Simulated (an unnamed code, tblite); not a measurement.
K$_{4}$ZnP$_{2}$: GFN2-xTB, run from Python

These are simulated results from tblite 0.8.0, not measurements. The cell began as a measured structure and was relaxed with r2SCAN in plane waves (unnamed code). All runs are without spin polarisation.

The symmetry is R-3m (No. 166, trigonal); conventional cell a = 5.634 Å, c = 26.096 Å, 34.15 Å³ an atom. K is surrounded by 3 P at 3.36 Å and 3 Zn at 3.52 Å; K is surrounded by 4 P at 3.24–3.42 Å; Zn is surrounded by 2 P at 2.19 Å and 6 K at 3.52 Å; P is surrounded by 1 Zn at 2.19 Å and 7 K at 3.24–3.42 Å.

tblite solves periodic systems at the zone centre alone, so the script builds a cluster of 2×2×1 conventional cells (84 atoms), which folds in a coarse mesh of k points.

run.py reads:

```python
import json
from ase import Atoms
from ase.build import make_supercell
from ase.units import Bohr, GPa, Hartree
from tblite.interface import Calculator

atoms = Atoms(['K', 'K', 'K', 'K', 'Zn', 'P', 'P'],
              cell=[[2.81677737, 1.62626718, 8.6985777], [-2.81677737, 1.62626718, 8.6985777], [0.0, -3.25253435, 8.6985777]],
              scaled_positions=[[0.384625816, 0.384625816, 0.384625816], [0.615374184, 0.615374184, 0.615374184], [0.208396849, 0.208396849, 0.208396849], [0.791603151, 0.791603151, 0.791603151], [0.0, 0.0, 0.0], [0.084097517, 0.084097517, 0.084097517], [0.915902483, 0.915902483, 0.915902483]],
              pbc=True)
cluster = make_supercell(atoms, [[2, -2, 0], [0, 2, -2], [1, 1, 1]])
calc = Calculator('GFN2-xTB', cluster.numbers, cluster.positions / Bohr, lattice=cluster.cell[:] / Bohr, periodic=cluster.pbc)
calc.set('temperature', 0.02 / Hartree)
calc.set('max-iter', 150)
res = calc.singlepoint()
levels = res.get('orbital-energies') * Hartree
nv = round(res.get('orbital-occupations').sum() / 2)
cells = len(cluster) // len(atoms)
out = {'energy_per_cell': res.get('energy') * Hartree / cells, 'homo': levels[nv - 1], 'lumo': levels[nv],
       'stress': (-res.get('virial') * Hartree / cluster.get_volume() / GPa).tolist(), 'charges': res.get('charges')[:len(atoms)].tolist(), 'electrons': 2 * nv / cells}
json.dump(out, open('results.json', 'w'))
for key, value in out.items():
    print(key, value)
```

Command: `python run.py`.

Output:

```
------------------------------------------------------------
  cycle        total energy    energy error   density error
------------------------------------------------------------
      1     -73.41417384394  -7.3787417E+01   7.1791701E-01
      2     -75.39098629655  -1.9768125E+00   4.2882155E-01
      3     -76.71650670633  -1.3255204E+00   7.8356516E-01
      4     -77.15027380775  -4.3376710E-01   6.8108890E-01
      5     -78.09731246616  -9.4703866E-01   3.3837481E-01
      6     -78.33412178786  -2.3680932E-01   3.2924945E-01
      7     -78.39644103328  -6.2319245E-02   3.8064944E-01
      8     -78.55713419247  -1.6069316E-01   2.5188748E-01
      9     -78.60210660926  -4.4972417E-02   3.7133523E-02
     10     -78.54149237200   6.0614237E-02   8.2318099E-02
     11     -78.59890414145  -5.7411769E-02   5.9700229E-02
     12     -78.45698742241   1.4191672E-01   1.2731321E-01
     13     -78.50719785912  -5.0210437E-02   9.1212833E-02
     14     -78.54900059184  -4.1802733E-02   5.8158629E-02
     15     -78.57361910423  -2.4618512E-02   3.1976124E-02
     16     -78.59253637188  -1.8917268E-02   8.1313368E-02
     17     -78.59719893445  -4.6625626E-03   7.6041926E-02
     18     -78.59508441793   2.1145165E-03   2.3456303E-02
     19     -78.58416777998   1.0916638E-02   2.3582836E-02
     20     -78.60204377630  -1.7875996E-02   2.0247554E-02
     21     -78.60200097681   4.2799492E-05   2.3118562E-02
     22     -78.60136916628   6.3181053E-04   1.8022740E-02
     23     -78.60066119200   7.0797428E-04   1.8807255E-02
     24     -78.60075683490  -9.5642901E-05   1.9351052E-02
     25     -78.60368807340  -2.9312385E-03   2.3465370E-02
     26     -78.60299560991   6.9246349E-04   1.5667011E-02
     27     -78.60408957915  -1.0939692E-03   2.7276297E-03
     28     -78.60315811441   9.3146474E-04   1.2216728E-02
     29     -78.60414781149  -9.8969709E-04   1.1278878E-02
     30     -78.60422910750  -8.1296004E-05   7.4495559E-03
     31     -78.60424284986  -1.3742365E-05   3.7337347E-03
     32     -78.60426276860  -1.9918743E-05   1.1195745E-03
     33     -78.60420003839   6.2730210E-05   1.3820861E-03
     34     -78.60421431979  -1.4281395E-05   1.2477763E-03
     35     -78.60418799314   2.6326649E-05   1.6681691E-03
     36     -78.60400310614   1.8488700E-04   2.8953727E-03
     37     -78.60400010428   3.0018587E-06   2.6284667E-03
     38     -78.60421187523  -2.1177095E-04   1.3359192E-03
     39     -78.60422247935  -1.0604116E-05   1.5367806E-03
     40     -78.60423196666  -9.4873143E-06   1.3734901E-03
     41     -78.60423229055  -3.2388687E-07   2.5405073E-03
     42     -78.60422538778   6.9027718E-06   3.4884239E-03
     43     -78.60425067447  -2.5286696E-05   3.1122005E-03
     44     -78.60424903610   1.6383700E-06   3.2297913E-03
     45     -78.60426024374  -1.1207634E-05   3.7290940E-03
     46     -78.60426595506  -5.7113250E-06   3.3219662E-03
     47     -78.60424516030   2.0794760E-05   2.8265478E-03
     48     -78.60425428403  -9.1237291E-06   2.5619765E-03
     49     -78.60427552191  -2.1237875E-05   1.0479183E-03
     50     -78.60427907810  -3.5561895E-06   3.9307403E-04
     51     -78.60427829350   7.8459337E-07   3.0322783E-04
     52     -78.60427837317  -7.9672333E-08   2.9043238E-04
     53     -78.60427771787   6.5530448E-07   2.7775811E-04
     54     -78.60427708494   6.3293017E-07   2.4673946E-04
     55     -78.60427743885  -3.5391204E-07   1.7033465E-04
     56     -78.60427738864   5.0209138E-08   1.7255930E-04
     57     -78.60427734578   4.2863974E-08   1.6131818E-04
     58     -78.60427789345  -5.4767010E-07   1.1469435E-04
     59     -78.60427837815  -4.8470550E-07   9.9648636E-05
     60     -78.60427861661  -2.3845719E-07   8.2343644E-05
     61     -78.60427852628   9.0331753E-08   8.9286835E-05
     62     -78.60427888703  -3.6074914E-07   6.7292300E-05
     63     -78.60427908970  -2.0266671E-07   6.8819882E-05
     64     -78.60427915741  -6.7712733E-08   9.1034694E-05
     65     -78.60427917076  -1.3356086E-08   8.3385373E-05
     66     -78.60427917536  -4.5962594E-09   7.1806762E-05
     67     -78.60427910921   6.6151500E-08   8.7817111E-05
     68     -78.60427916755  -5.8343474E-08   5.2249582E-05
     69     -78.60427923327  -6.5719448E-08   1.8220411E-05
------------------------------------------------------------

energy_per_cell -178.24428211530994
homo -8.627729903723207
lumo -8.58899844330549
stress [[-0.5250956090347657, -7.792489030425681e-06, 1.6965729346851313e-06], [-7.792489030423038e-06, -0.5251072301602376, -2.0938541693793306e-06], [1.696572934676786e-06, -2.093854169380291e-06, 2.970604061102462]]
charges [0.574548111580669, 0.5745669379914373, 0.6388994971240639, 0.6389000107342181, 0.2803806957076947, -1.353635202132456, -1.3536239721829764]
electrons 16.0
```

The cycle table is in hartree for the whole cluster, and the lines after it are in eV (the energy for one cell). The printed stress is in GPa and positive in compression, and the pressure is its mean diagonal.

GFN2-xTB gives a level spacing of 0.04 eV, too small to call a gap. On the same cell, plane-wave PBE (unnamed code, 6×6×6 k points and the special points) gives a gap of 1.00 eV and r2SCAN a gap of 1.34 eV; on shared hosts these took about 15 and 35 core-seconds on the 7-atom cell. Semilocal gaps usually lie below measured ones. This method closes a gap that PBE finds, a failure in kind.

The same script was run on cells scaled at fixed shape and fractional coordinates:

```csv
volume (Å³/atom),energy (meV/atom),"pressure (GPa, positive in compression)",gap (eV)
30.06,47.3,3.43,0.06
32.11,14.8,1.72,0.05
34.15,0.0,0.64,0.04
36.20,-3.1,-0.11,0.03
38.25,1.7,-0.62,0.01
```

A Birch-Murnaghan fit puts the minimum at 35.85 Å³/atom, 5.0 % above the given cell, with a bulk modulus of 11.4 GPa at fixed shape.

xTB was fitted mostly to molecules, and a small cluster samples few k points, so gaps, pressures and kinks along a curve can be far from a solid's.
